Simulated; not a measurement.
LiF (Griceite):

```
F Li
1.0
     0.00000    2.01400    2.01400
     2.01400    0.00000    2.01400
     2.01400    2.01400    0.00000
F Li
1 1
Cartesian
  2.0140 2.0140 2.0140
  0.0000 0.0000 0.0000
```

Program: an electronic-structure code. Alike in all runs: no spin polarisation; cell as given; smearing fermi-dirac 0.05 eV.

Question: Order these runs on this cell by their band gap on the k mesh, lowest first.
A. level PBEsol; potentials or basis all-electron LAPW, scalar-relativistic; k mesh 11 × 11 × 11; cutoff (eV) 287; basis error allowed 0.001 eV/atom
B. level r2SCAN; potentials or basis all-electron LAPW, scalar-relativistic; k mesh 11 × 11 × 11; cutoff (eV) 288; basis error allowed 0.001 eV/atom
C. level HSE06; potentials or basis all-electron PAW datasets made for the crystal; k mesh 8 × 8 × 8; cutoff (eV) 430
D. level PBE0; potentials or basis all-electron PAW datasets made for the crystal; k mesh 8 × 8 × 8; cutoff (eV) 430

Answer: A (8.90 eV), B (10.06 eV), C (11.37 eV), D (12.13 eV).

A k mesh can miss the band edges, odd and even meshes differently.

Runs at the PBE level aren't shown here.

Wall-clock times with 2 atoms in the input: PBEsol band structure, 4.5 s; r2SCAN band structure, 7.9 s; HSE06 single point, 3.1 min; PBE0 single point, 3.5 min. They ran on one thread of AMD EPYC 7R43 (Zen 3). Each time covers all that its run computed. The hosts were shared with other jobs. The program was a development build.
